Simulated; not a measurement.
# PtSe2 (Sudovikovite) (P-3m1): settings compared

Aim: see how the results for PtSe2 (Sudovikovite) move with the level of theory and the settings. Levels: PBE, PBEsol, revPBE+D3(BJ). Tasks: band structure, phonons, single point, equation of state.

Everything below comes from runs of the program. Logs are shortened: lines on timing, memory, paths and dates and some standing lists are left out, and cuts for length are marked.

### 1 Starting point

The structure is trigonal, space group P-3m1 (No. 164). The conventional cell has a = 3.724 Å, b = 3.724 Å, c = 5.062 Å, α = 90.00°, β = 90.00°, γ = 120.00°. Pt (site symmetry -3m) has 6 Se at 2.49 Å as nearest neighbours. Around Se (site symmetry 3m) lie 3 Pt at 2.49 Å.

### 2 Band structure, PBE, spin-orbit coupling, no magnetisation

Input file input.yaml:

```yaml
crystal:
  lattice:
    - [3.724, 0.0, 0.0]
    - [-1.862, 3.2250786037, 0.0]
    - [0.0, 0.0, 5.062]
  atoms:
    - { symbol: Pt, position: [0.0, 0.0, 0.0] }
    - { symbol: Se, position: [0.6666666667, 0.3333333333, 0.75] }
    - { symbol: Se, position: [0.3333333333, 0.6666666667, 0.25] }
hamiltonian:
  xc: pbe
  pseudopotentials: { kind: paw_fr }
magnetization:
  noncollinear: true
  spin_orbit: true
kpoints:
  mp_grid: { grid: [8, 8, 5] }
  band_path:
    path:
      - [[0.0, 0.0, 0.0], [0.5, 0.0, 0.0], [0.3333333333, 0.3333333333, 0.0], [0.0, 0.0, 0.0], [0.0, 0.0, 0.5], [0.5, 0.0, 0.5], [0.3333333333, 0.3333333333, 0.5], [0.0, 0.0, 0.5]]
      - [[0.5, 0.0, 0.5], [0.5, 0.0, 0.0]]
      - [[0.3333333333, 0.3333333333, 0.0], [0.3333333333, 0.3333333333, 0.5]]
    npoints: 14
scf:
  occupations: { method: fermi_dirac, width: 0.05 }
  n_extra_bands: 7
output:
  forces: true
  stress: true
  eigenvalues: true
  fatbands: false
  write_density: true
  write_potential: true
  elf: true
  volumetric_format: npy
```

Potentials or basis: built-in PAW.

The run is started by

```bash
> dft run input.yaml --threads 2 --pin off --max-ram 5120MiB --backend cpu --events-out ev --progress --plain --runs-dir out
```

Log:

```text
Warning: RAYON_NUM_THREADS=2 ignored (pool sized by the plan → 2); use --threads N
scf.n_extra_bands = 7 over 50 filled bands (N_el = 50.0): the run solves 57 bands
Engine: dft, aarch64-unknown-linux-gnu
Pseudopotentials: kind: paw_fr
Pseudopotential: Pt, paw_fr, valence charge 18, recommended cutoff 420 eV (normal), Pt.paw#standard-fr
Pseudopotential: Se, paw_fr, valence charge 16, recommended cutoff 420 eV (normal), Se.paw#standard-fr
Functional definition: PBE
  parameter kappa = 0.804
  parameter beta = 0.06672455060314922
  exchange = pbe_x(kappa = kappa, mu = beta*pi^2/3)
  correlation = pbe_c(beta = beta)
non-collinear run that drives no moment, with spin-orbit: no starting moment large enough to seed its density (crystal.atoms[].spin), no starting occupations that ask for one, no magnetisation constraint and no magnetic field, so the semilocal B_xc is pinned to zero
Crystal: 3 atoms, lattice volume = 60.796 Å³
Basis set: ecut = 420 eV, 1205 PW (Γ), exchange–correlation on 50×50×72 points (8 copies of the dense FFT grid, shifted against one another)
Bands: 57, of which v1, the nominal top of the filled ones, is band 50 counted from 1 (49 counted from 0)
Symmetry: 12 space group operations + 12 with time reversal
Magnetic group: BNS 164.86 (UNI 1316), of the structure as read, at distance tolerance 3.9e-5 Å
k-points: 40 of 320
Projection manifold: j_resolved (fully-relativistic pseudo-atomic orbitals)
Non-local potential: Pt, projectors of the file, l = 0: 3, l = 1: 4, l = 2: 4, l = 3: 2
Non-local potential: Se, projectors of the file, l = 0: 2, l = 1: 4, l = 2: 6, l = 3: 2
PAW form: soft (Blöchl's): semilocal exchange-correlation on the pseudo side does not see the compensation charge
PAW one-centre angular grid: Pt, 590 points (default); XC on 64 Gauss nodes
PAW one-centre angular grid: Se, 590 points (default); XC on 96 Gauss nodes
Initial density: superposition of atomic densities (chi_scale 0.1, normalization cell, long waves kept (reshape's long-wave potential 0.01 eV rms))
Initial wavefunctions: pseudopotential atomic-orbital guess
Functional: x = pbe(κ = 0.804, μ = 0.2195149727645171), c = pbe(β = 0.06672455060314922)
SCF iter   1: F=—  HF=-23497.335323 eV  |F-HF|=—  |Δ(HF+E_count)|=         —  Δρ=5.31e-2  dr2=8.02e-1  dr2_m=0.00e0 (ungated)  ethr=3.10e-3  |M|=0.00e0 ∫|m|=0.00e0 μB  |m|>n=0.0e0 m-floor=0.0e0 τ_xc=0.0e0  β_m=0.30  ⟨swp⟩=7.5  Hψ=10085  notcnv=0
preconditioner: auto → Resta (q_TF=auto, 2.641 Å⁻¹)  ε∞=7.2  [insulator: Δε(μ)=0.241 eV  Ē_g=8.973 eV  σ=0.050 eV  W_gap=0.83  n_scr=22 (ndim 8)  ℏωp=22.3 eV  f_vac=0.017  D(μ)=0.26/eV (n_scr^D=0)  ε∞_Penn≈7.2]
spin=Noncollinear: Resta preconditioning applied to the charge; magnetization (m_x, m_y, m_z) channels mix plain (no charge-response kernel on spin).
SCF iter   2: F=—  HF=-23497.247329 eV  |F-HF|=—  |Δ(HF+E_count)|=   8.80e-2  Δρ=3.55e-2  dr2=3.31e-1  dr2_m=0.00e0 (ungated)  ethr=1.60e-3  |M|=0.00e0 ∫|m|=0.00e0 μB  |m|>n=0.0e0 m-floor=0.0e0 τ_xc=0.0e0  β_m=0.53  ⟨swp⟩=2.0  Hψ=2885  notcnv=0  defer=33
SCF iter   3: F=—  HF=-23497.195678 eV  |F-HF|=—  |Δ(HF+E_count)|=   5.17e-2  Δρ=1.18e-2  dr2=4.59e-2  dr2_m=0.00e0 (ungated)  ethr=6.61e-4  |M|=0.00e0 ∫|m|=0.00e0 μB  |m|>n=0.0e0 m-floor=0.0e0 τ_xc=0.0e0  β_m=0.66  ⟨swp⟩=2.2  Hψ=2586  notcnv=0  defer=41
SCF iter   4: F=—  HF=-23497.190496 eV  |F-HF|=—  |Δ(HF+E_count)|=   5.18e-3  Δρ=1.59e-3  dr2=1.60e-3  dr2_m=0.00e0 (ungated)  ethr=9.18e-5  |M|=0.00e0 ∫|m|=0.00e0 μB  |m|>n=0.0e0 m-floor=0.0e0 τ_xc=0.0e0  β_m=0.71  ⟨swp⟩=2.0  Hψ=3187  notcnv=0  defer=41
SCF iter   5: F=—  HF=-23497.191030 eV  |F-HF|=—  |Δ(HF+E_count)|=   5.34e-4  Δρ=7.66e-4  dr2=3.96e-4  dr2_m=0.00e0 (ungated)  ethr=3.21e-6  |M|=0.00e0 ∫|m|=0.00e0 μB  |m|>n=0.0e0 m-floor=0.0e0 τ_xc=0.0e0  β_m=0.82  ⟨swp⟩=2.1  Hψ=3845  notcnv=0  defer=41
SCF iter   6: F=—  HF=-23497.191318 eV  |F-HF|=—  |Δ(HF+E_count)|=   2.88e-4  Δρ=1.64e-4  dr2=1.36e-5  dr2_m=0.00e0 (ungated)  ethr=7.92e-7  |M|=0.00e0 ∫|m|=0.00e0 μB  |m|>n=0.0e0 m-floor=0.0e0 τ_xc=0.0e0  β_m=0.91  ⟨swp⟩=2.0  Hψ=3121  notcnv=0  defer=41
SCF iter   7: F=—  HF=-23497.191342 eV  |F-HF|=—  |Δ(HF+E_count)|=   2.40e-5  Δρ=2.63e-5  dr2=4.09e-7  dr2_m=0.00e0 (ungated)  ethr=2.72e-8  |M|=0.00e0 ∫|m|=0.00e0 μB  |m|>n=0.0e0 m-floor=0.0e0 τ_xc=0.0e0  β_m=0.96  ⟨swp⟩=2.0  Hψ=3167  notcnv=0  defer=41
SCF iter   8: F=-23497.191343 eV  HF=-23497.191343 eV  |F-HF|=6.44e-8  |Δ(HF+E_count)|=   8.50e-7  Δρ=7.35e-6  dr2=3.99e-8  dr2_m=0.00e0 (ungated)  ethr=2.00e-10  |M|=0.00e0 ∫|m|=0.00e0 μB  |m|>n=0.0e0 m-floor=0.0e0 τ_xc=0.0e0  ⟨swp⟩=12.5  Hψ=16565  notcnv=0
SCF 1 converged in 8 iterations: F = -23497.191343 eV  dr2 = 3.99e-8
  Residual-converged pass: ⟨swp⟩=1.1  Hψ=2453  notcnv=0  max |occ|·‖R‖ = 7.1e-9 eV (tolerance 1.0e-8 eV)  dr2=3.99e-8  dr2_m=0.00e0 (ungated)  dr2_onsite=3.22e-9  max |Δocc| = 3.3e-10
NSCF: frozen V_eff on 129 k-points
SCF converged after 8 iterations
Magnetization: |M| = 0.0000 μB,  M = (+0.0000, +0.0000, +0.0000) μB
Absolute magnetization: 0.0000 μB (∫|m|)
  site 0: m = (+0.0000, +0.0000, +0.0000) μB, |m| = 0.0000 μB  (R = 1.03 Å)
  site 1: m = (+0.0000, +0.0000, +0.0000) μB, |m| = 0.0000 μB  (R = 1.03 Å)
  site 2: m = (+0.0000, +0.0000, +0.0000) μB, |m| = 0.0000 μB  (R = 1.03 Å)
Free energy (F): -23497.191343 eV
Harris-Foulkes:  -23497.191343 eV  (|F-HF|=6.44e-8)
Internal energy: -23497.186020 eV  (E = F + TS)
E sigma→0 (E₀):  -23497.188681 eV
Entropy (-TS):   -0.005324 eV (-1.775 meV/atom)
Fermi energy:    13.420184 eV
--- Per-component energies (eV) ---
  E_band       = -963.804401
  E_kinetic    = 876.228632
  E_local      = -6785.617987  (includes V_loc(G=0)·N_el)
  E_nonlocal   = -1001.930557
  E_hartree    = 3148.633330
  E_xc         = -471.574189
  E_vxc        = -501.169806  (∫ρ·V_xc dr)
  E_paw        = -13304.988864  (= ΣΔE_a)
  E_vpaw       = 151.418840  (= ΣTr[D̂ρ^β])
  E_aug_tail   = -0.001021  (compensation charges beyond the density's cutoff)
  E_ewald      = -5957.935364
  E_smearing   = -0.005324  (= −TS)
  E_closure    = 0.000000  (closes the sum)
  Σ components = -23497.191343   (vs F -23497.191343, Δ=0.00e0)
--- Forces (eV/Å), atoms counted from 1 ---
  atom   1  Pt    -0.00000000    -0.00000000     0.00000000
  atom   2  Se     0.00000000    -0.00000000    -0.60001567
  atom   3  Se    -0.00000000     0.00000000     0.60001567
  max |Σ_I F_I| component: 5.78e-19 eV/Å
--- Stress (GPa, compression-positive) ---
        7.900052       0.000000      -0.000000
       -0.000000       7.900052       0.000000
       -0.000000       0.000000       6.246730
  P = ⅓ Tr σ = 7.3489 GPa (73.489 kbar)
--- Band table (eV; the first three rows and the last of 40) ---
  k-point 0: bands = ["-86.0908", "-86.0908", "-51.4363", "-51.4363", "-36.5185", "-36.5185", "-36.4488", "-36.4488", "-35.7352", "-35.7352", "-35.7217", "-35.7217", "-35.7162", "-35.7162", "-35.7077", "-35.7077", "-34.8456", "-34.8456", "-34.8427", "-34.8427", "-34.8307", "-34.8307", "-34.8218", "-34.8218", "-34.8203", "-34.8203", "-34.8188", "-34.8188", "-2.3895", "-2.3895", "0.4369", "0.4369", "6.0792", "6.0792", "6.5634", "6.5634", "6.8886", "6.8886", "9.0812", "9.0812", "9.3737", "9.3737", "10.8530", "10.8530", "11.9322", "11.9322", "12.4877", "12.4877", "13.7697", "13.7697", "14.7540", "14.7540", "14.8622", "14.8622", "16.8806", "16.8806", "17.5426"]
  k-point 1: bands = ["-86.0908", "-86.0908", "-51.4363", "-51.4363", "-36.5185", "-36.5185", "-36.4488", "-36.4488", "-35.7351", "-35.7351", "-35.7217", "-35.7217", "-35.7159", "-35.7159", "-35.7079", "-35.7079", "-34.8456", "-34.8456", "-34.8427", "-34.8427", "-34.8304", "-34.8304", "-34.8222", "-34.8222", "-34.8202", "-34.8202", "-34.8189", "-34.8189", "-2.2437", "-2.2437", "0.0895", "0.0895", "6.5680", "6.5680", "6.5792", "6.5792", "6.9249", "6.9249", "9.0967", "9.0967", "9.3602", "9.3602", "10.7979", "10.7979", "11.7862", "11.7862", "12.3088", "12.3088", "12.9319", "12.9319", "15.0570", "15.0570", "15.1317", "15.1317", "17.1734", "17.1734", "18.3780"]
  k-point 2: bands = ["-86.0908", "-86.0908", "-51.4363", "-51.4363", "-36.5185", "-36.5185", "-36.4488", "-36.4488", "-35.7350", "-35.7350", "-35.7219", "-35.7219", "-35.7154", "-35.7154", "-35.7084", "-35.7084", "-34.8455", "-34.8455", "-34.8428", "-34.8428", "-34.8296", "-34.8296", "-34.8229", "-34.8229", "-34.8199", "-34.8199", "-34.8192", "-34.8192", "-1.9033", "-1.9033", "-0.5308", "-0.5308", "6.6052", "6.6052", "6.9010", "6.9010", "7.5712", "7.5712", "9.1837", "9.1837", "9.3396", "9.3396", "10.4825", "10.4825", "11.5975", "11.5975", "11.8420", "11.8420", "12.0684", "12.0684", "15.5346", "15.5346", "15.5954", "15.5954", "17.8127", "17.8127", "19.4694"]
  k-point 39: bands = ["-86.0906", "-86.0906", "-51.4379", "-51.4379", "-36.5220", "-36.5220", "-36.4529", "-36.4529", "-35.7343", "-35.7343", "-35.7287", "-35.7287", "-35.7138", "-35.7138", "-35.7093", "-35.7093", "-34.8442", "-34.8442", "-34.8430", "-34.8430", "-34.8290", "-34.8290", "-34.8275", "-34.8275", "-34.8188", "-34.8188", "-34.8175", "-34.8175", "-0.4418", "-0.4418", "-0.2987", "-0.2987", "6.3447", "6.3447", "6.8389", "6.8389", "7.4362", "7.4362", "8.3575", "8.3575", "8.6365", "8.6365", "9.4662", "9.4662", "9.7445", "9.7445", "10.8154", "10.8154", "11.1252", "11.1252", "14.8278", "14.8278", "15.3390", "15.3390", "19.1653", "19.1653", "20.1875"]
```

Run time: 56 s. Hardware: 2 threads of Arm Neoverse V1, shared host; peak memory 0.8 GiB.

What came out:

```
Free energy            : -23497.1913 eV
Pressure               : 7.3 GPa
Largest force          : 0.600 eV/Å
Band gap on the k mesh : none (metal or under the smearing width)
```

Forces on the atoms (eV/Å):
```
Pt   0.000  0.000  0.000
Se   0.000  0.000 -0.600
Se   0.000  0.000  0.600
```

Stress tensor (GPa, compression positive):
```
7.90 0.00 0.00
0.00 7.90 0.00
0.00 0.00 6.25
```

Levels at the corners of the path, in eV from the Fermi level:
```
point  band 46  band 47  band 48  band 49  band 50  band 51  band 52  band 53  band 54  band 55
    Γ    -1.49    -0.93    -0.93     0.35     0.35     1.33     1.33     1.44     1.44     3.46
    M    -3.52    -3.35    -3.35    -2.85    -2.85     0.62     0.62     2.27     2.27     4.71
    K    -2.83    -2.04    -2.04    -1.83    -1.83    -0.09    -0.09     0.05     0.05     3.98
    Γ    -1.49    -0.93    -0.93     0.35     0.35     1.33     1.33     1.44     1.44     3.46
    A    -1.81    -1.77    -1.77    -1.39    -1.39     2.20     2.20     2.26     2.26     4.53
    L    -3.03    -3.00    -3.00    -1.45    -1.45     0.92     0.92     1.48     1.48     4.48
    H    -3.74    -2.64    -2.64    -2.42    -2.42     1.89     1.89     1.97     1.97     6.45
    A    -1.81    -1.77    -1.77    -1.39    -1.39     2.20     2.20     2.26     2.26     4.53
    L    -3.03    -3.00    -3.00    -1.45    -1.45     0.92     0.92     1.48     1.48     4.48
    M    -3.52    -3.35    -3.35    -2.85    -2.85     0.62     0.62     2.27     2.27     4.71
    K    -2.83    -2.04    -2.04    -1.83    -1.83    -0.09    -0.09     0.05     0.05     3.98
    H    -3.74    -2.64    -2.64    -2.42    -2.42     1.89     1.89     1.97     1.97     6.45
```

(Part 1 of 2 ends here.)
